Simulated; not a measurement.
Set up this calculation, as the native input.

```yaml
Task: single point
Functional: PBE
Potentials_or_basis: built-in PAW
Cutoff: "420 eV (not typed: the program's choice for these potentials)"
k_mesh: 8 × 8 × 4
Occupations: fermi-dirac, width 0.05 eV
Spin: collinear spin, ferromagnetic start
Starting_moments: "[0.0, 4.0, 4.0, 0.0, 0.0] μB"
```

The system is SrMn2P2.

```
Sr Mn P
1.0
     3.85173    0.00000    0.00000
    -1.92586    3.33569    0.00000
     0.00000    0.00000    7.12575
Sr Mn P
1 2 2
Direct
  0.00000 0.00000 0.00000
  0.33333 0.66667 0.61223
  0.66667 0.33333 0.38777
  0.33333 0.66667 0.29406
  0.66667 0.33333 0.70594
```

The cell is a database's computed one.

One way to write it, as run:

input.yaml

```yaml
crystal:
  lattice:
    - [3.8517263772, 0.0, 0.0]
    - [-1.9258631886, 3.3356928911, 0.0]
    - [0.0, 0.0, 7.125747]
  atoms:
    - { symbol: Sr, position: [0.0, 0.0, 0.0] }
    - { symbol: Mn, position: [0.3333333333, 0.6666666667, 0.612226], spin: 4.0 }
    - { symbol: Mn, position: [0.6666666667, 0.3333333333, 0.387774], spin: 4.0 }
    - { symbol: P, position: [0.3333333333, 0.6666666667, 0.294059] }
    - { symbol: P, position: [0.6666666667, 0.3333333333, 0.705941] }
hamiltonian:
  xc: pbe
  pseudopotentials: { kind: paw }
magnetization:
  spin_polarized: true
kpoints:
  mp_grid: { grid: [8, 8, 4] }
scf:
  occupations: { method: fermi_dirac, width: 0.05 }
output:
  forces: true
  stress: true
  eigenvalues: true
```

Potentials or basis: built-in PAW.

Run with:

```sh
$ dft run input.yaml --threads 2 --pin off --max-ram 5120MiB --backend cpu --events-out ev --progress --plain --runs-dir out
```

It gave:

```json
{
  "Pressure": "-0.3 GPa",
  "Largest force": "0.066 eV/Å",
  "Band gap on the k mesh": "none (metal or under the smearing width)",
  "Net moment": "4.19 μB per cell",
  "Absolute moment": "4.75 μB per cell",
  "Site moments": "Sr +0.00; Mn +2.00; P -0.09 μB"
}
```

Caveat: only a ferromagnetic start was run, and an antiferromagnetic order may lie lower in energy.

Wall time 9.3 s on 2 threads of Arm Neoverse V2, with other jobs on the host, peak memory 0.47 GiB.
